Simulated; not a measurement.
# TiSi (Cmmm): a series of runs, part 2 of 2

The steps go on from the part before.

### 3 Density of states, PBEsol

The input, input.yaml:

```yaml
crystal:
  lattice:
    - [1.816178, -2.117624, 0.0]
    - [1.816178, 2.117624, 0.0]
    - [0.0, 0.0, 3.803934]
  atoms:
    - { symbol: Ti, position: [0.5, 0.5, 0.0] }
    - { symbol: Si, position: [0.0, 0.0, 0.5] }
hamiltonian:
  xc: pbesol
  pseudopotentials: { kind: paw }
kpoints:
  mp_grid: { grid: [8, 8, 6] }
scf:
  occupations: { method: fermi_dirac, width: 0.05 }
  n_extra_bands: 6
output:
  forces: true
  stress: true
  eigenvalues: true
  dos: { projected: false, de: 0.05, nscf_kmesh: { grid: [12, 12, 9] } }
```

Potentials or basis: built-in PAW.

The run is started by

```
> dft run input.yaml --threads 2 --pin off --max-ram 5632MiB --backend cpu --events-out ev --progress --plain --runs-dir out
```

The program printed:

```text
Warning: RAYON_NUM_THREADS=2 ignored (pool sized by the plan → 2); use --threads N
scf.n_extra_bands = 6 over 8 filled bands (N_el = 16.0): the run solves 14 bands
Engine: dft, x86_64-unknown-linux-gnu
Pseudopotentials: kind: paw
Pseudopotential: Ti, paw, valence charge 12, recommended cutoff 420 eV (normal), Ti.paw
Pseudopotential: Si, paw, valence charge 4, recommended cutoff 420 eV (normal), Si.paw
Functional definition: PBEsol
  exchange = pbesol_x
  correlation = pbesol_c
Crystal: 2 atoms, lattice volume = 29.260 Å³
Basis set: ecut = 420 eV, 573 PW (Γ), exchange–correlation on 40×40×54 points (8 copies of the dense FFT grid, shifted against one another)
Bands: 14, of which v1, the nominal top of the filled ones, is band 8 counted from 1 (7 counted from 0)
Symmetry: 8 space group operations
Space group: Cmmm (ITA 65), of the structure as read, at distance tolerance 3.1e-5 Å
k-points: 84 of 384
Non-local potential: Ti, projectors of the file, l = 0: 3, l = 1: 2, l = 2: 3, l = 3: 1
Non-local potential: Si, projectors of the file, l = 0: 2, l = 1: 2, l = 2: 2
PAW form: soft (Blöchl's): semilocal exchange-correlation on the pseudo side does not see the compensation charge
PAW frozen core: Ti, regenerated for the run's functional, and the local potential with it (the file was generated under x = pbe(κ = 0.804, μ = 0.2195149727645171), c = pbe(β = 0.06672455060314922))
PAW frozen core: Si, regenerated for the run's functional, and the local potential with it (the file was generated under x = pbe(κ = 0.804, μ = 0.2195149727645171), c = pbe(β = 0.06672455060314922))
PAW one-centre angular grid: Ti, 590 points (default); XC on 64 Gauss nodes
PAW one-centre angular grid: Si, 110 points (default); XC on 64 Gauss nodes
Initial density: superposition of atomic densities (neutral atoms: chi_scale 0, normalization atom), corrected by the library's trained network
Initial wavefunctions: pseudopotential atomic-orbital guess
Functional: x = pbesol(κ = 0.804, μ = 0.12345679012345678), c = pbesol(β = 0.046)
SCF iter   1: F=—  HF=-3096.622041 eV  |F-HF|=—  |Δ(HF+E_count)|=         —  Δρ=7.08e-3  dr2=1.11e-2  ethr=1.77e-3  ⟨swp⟩=5.0  Hψ=6172  notcnv=0
preconditioner: auto → none  [metal: Δε(μ)=0.010 eV  Ē_g=7.587 eV  σ=0.050 eV  W_gap=0.05  n_scr=6 (ndim 8)  ℏωp=19.4 eV  f_vac=0.000  D(μ)=1.33/eV (n_scr^D=14)  sad-step TF]
SCF iter   2: F=—  HF=-3096.619366 eV  |F-HF|=—  |Δ(HF+E_count)|=   2.67e-3  Δρ=3.75e-3  dr2=3.46e-3  ethr=6.91e-5  ⟨swp⟩=2.0  Hψ=2244  notcnv=0  defer=53
SCF iter   3: F=—  HF=-3096.618571 eV  |F-HF|=—  |Δ(HF+E_count)|=   7.95e-4  Δρ=2.59e-4  dr2=3.02e-5  ethr=2.17e-5  ⟨swp⟩=2.9  Hψ=2106  notcnv=0  defer=53
SCF iter   4: F=—  HF=-3096.618510 eV  |F-HF|=—  |Δ(HF+E_count)|=   6.08e-5  Δρ=1.08e-4  dr2=5.19e-6  ethr=1.89e-7  ⟨swp⟩=2.2  Hψ=1521  notcnv=0  defer=53
iter 5 did not close the SCF: its close was put off for the readings that it lacked (scf_convergence_deferred on its scf_iter line)
SCF iter   5: F=-3096.618508 eV  HF=-3096.618508 eV  |F-HF|=2.19e-8  |Δ(HF+E_count)|=   1.70e-6  Δρ=1.91e-5  dr2=7.38e-8  ethr=3.24e-8  ⟨swp⟩=2.3  Hψ=1516  notcnv=0  defer=53
SCF iter   6: F=-3096.618508 eV  HF=-3096.618508 eV  |F-HF|=5.36e-10  |Δ(HF+E_count)|=  2.04e-10  Δρ=3.46e-6  dr2=2.63e-9  ethr=4.61e-10  ⟨swp⟩=4.0  Hψ=4446  notcnv=0
SCF 1 converged in 6 iterations: F = -3096.618508 eV  dr2 = 2.63e-9
NSCF: frozen V_eff on 215 k-points
SCF converged after 6 iterations
Free energy (F): -3096.618508 eV
Harris-Foulkes:  -3096.618508 eV  (|F-HF|=5.36e-10)
Internal energy: -3096.607262 eV  (E = F + TS)
E sigma→0 (E₀):  -3096.612885 eV
Entropy (-TS):   -0.011247 eV (-5.623 meV/atom)
Fermi energy:    13.267049 eV
--- Per-component energies (eV) ---
  E_band       = -128.898880
  E_kinetic    = 316.389651
  E_local      = -959.381291  (includes V_loc(G=0)·N_el)
  E_nonlocal   = 35.163467
  E_hartree    = 411.834087
  E_xc         = -153.502781
  E_vxc        = -171.148735  (∫ρ·V_xc dr)
  E_paw        = -1521.744019  (= ΣΔE_a)
  E_vpaw       = -173.588492  (= ΣTr[D̂ρ^β])
  E_aug_tail   = 0.000137  (compensation charges beyond the density's cutoff)
  E_ewald      = -1225.537457
  E_core_change = 0.170945  (= ΣΔE_core)
  E_smearing   = -0.011247  (= −TS)
  E_closure    = -0.000000  (closes the sum)
  Σ components = -3096.618508   (vs F -3096.618508, Δ=0.00e0)
--- Forces (eV/Å), atoms counted from 1 ---
  atom   1  Ti     0.00000000     0.00000000     0.00000000
  atom   2  Si    -0.00000000     0.00000000     0.00000000
  max |Σ_I F_I| component: 1.97e-31 eV/Å
--- Stress (GPa, compression-positive) ---
       -3.360417       0.000000       0.000000
        0.000000      -5.533334       0.000000
        0.000000       0.000000      -3.558356
  P = ⅓ Tr σ = -4.1507 GPa (-41.507 kbar)
--- Band table (eV; the first three rows and the last of 84) ---
  k-point 0: bands = ["-43.1848", "-19.7055", "-19.2810", "-19.1869", "1.5636", "10.8459", "11.6144", "12.1368", "14.9305", "15.5847", "16.1577", "18.4442", "19.2304", "19.6207"]
  k-point 1: bands = ["-43.1844", "-19.7164", "-19.2806", "-19.1865", "1.8231", "9.3618", "12.2069", "12.6639", "14.5843", "15.3900", "16.1769", "19.1640", "19.6740", "20.4525"]
  k-point 2: bands = ["-43.1834", "-19.7383", "-19.2797", "-19.1858", "2.4738", "7.6228", "12.3558", "13.5124", "14.0802", "15.0710", "16.2160", "20.5749", "20.6487", "20.6718"]
  k-point 83: bands = ["-43.0467", "-19.7453", "-19.6582", "-19.5978", "8.4284", "9.4441", "9.9081", "10.1625", "15.3958", "15.8392", "15.9143", "17.3401", "17.4605", "18.3122"]
```

dos.tsv:

```text
# E-E_F[eV]	g_bin_mean(E)[states/eV]	N(E)
# format = dft-dos/2
# fermi_ev = 13.277196
# fermi_mp_grid = 12 12 9
# fermi_mp_shift = 0 0 0
# nscf_kmesh_grid = 12 12 9
# nscf_kmesh_shift = 0 0 0
# tetrahedron_fermi_ev = 13.255213
# g_bin_mean(E): the states in a bin one row spacing wide, centred on E, divided by that spacing. States that the method places at a single energy (under output.dos.method: tetrahedron, those of a tetrahedron whose four corners have one energy) are counted whole in the row whose bin holds that energy (on the edge of two bins, in the lower row). The sum of g_bin_mean over a run of rows, times the row spacing, is the number of states from half a spacing under the first of them to half a spacing over the last (a plain sum, not the trapezoid rule).
-56.962024	0.000000e0	0.000000e0
-56.912024	0.000000e0	0.000000e0
-56.862024	0.000000e0	0.000000e0
-56.812024	0.000000e0	0.000000e0
-56.762024	0.000000e0	0.000000e0
-56.712024	0.000000e0	0.000000e0
[... 1354 lines left out ...]
11.037976	0.000000e0	2.800000e1
11.087976	0.000000e0	2.800000e1
```

It took 4.3 s on 2 threads of AMD EPYC 7R43 (Zen 3), shared host; peak memory 0.37 GiB.

What came out:

```
Free energy                          : -3096.6185 eV
Pressure                             : -4.2 GPa
Band gap on the k mesh               : none (metal or under the smearing width)
Density of states at the Fermi level : 0.88 states/eV per cell
```

Stress tensor (GPa, compression positive):
```
-3.36  0.00  0.00
 0.00 -5.53  0.00
 0.00  0.00 -3.56
```

Levels at points of the mesh, in eV from the Fermi level:
| k point | band 5 | band 6 | band 7 | band 8 | band 9 | band 10 | band 11 | band 12 |
| --- | --- | --- | --- | --- | --- | --- | --- | --- |
| (0.00, 0.00, 0.00) | -11.70 | -2.42 | -1.65 | -1.13 | 1.66 | 2.32 | 2.89 | 5.18 |
| (0.00, 0.00, -0.50) | -10.34 | -6.49 | -0.83 | 0.57 | 0.61 | 1.67 | 2.97 | 6.97 |
| (0.00, -0.50, 0.00) | -7.60 | -6.32 | -2.85 | -0.85 | 1.64 | 2.32 | 4.26 | 4.78 |
| (0.00, -0.50, -0.50) | -7.89 | -4.78 | -2.60 | -1.74 | 1.38 | 1.81 | 1.83 | 3.30 |
| (-0.50, -0.50, 0.00) | -5.80 | -3.74 | -1.50 | -1.29 | -0.87 | -0.32 | 2.85 | 3.17 |
| (-0.50, -0.50, -0.50) | -4.84 | -3.82 | -3.36 | -3.10 | 2.13 | 2.57 | 2.65 | 4.07 |

States per cell in windows of 1 eV (zero at the Fermi level; states under -8 eV left out):
```tsv
from (eV)	total
-8.0	0.43
-7.0	0.25
-6.0	0.37
-5.0	0.87
-4.0	1.14
-3.0	1.17
-2.0	1.04
-1.0	1.54
0.0	1.47
1.0	2.51
2.0	1.74
3.0	1.72
4.0	0.99
5.0	1.16
6.0	1.27
7.0	0.77
```

Caveat: the PAW data sets come from PBE, with cores solved anew for the run's functional, which leaves a small shift of forces and pressure.
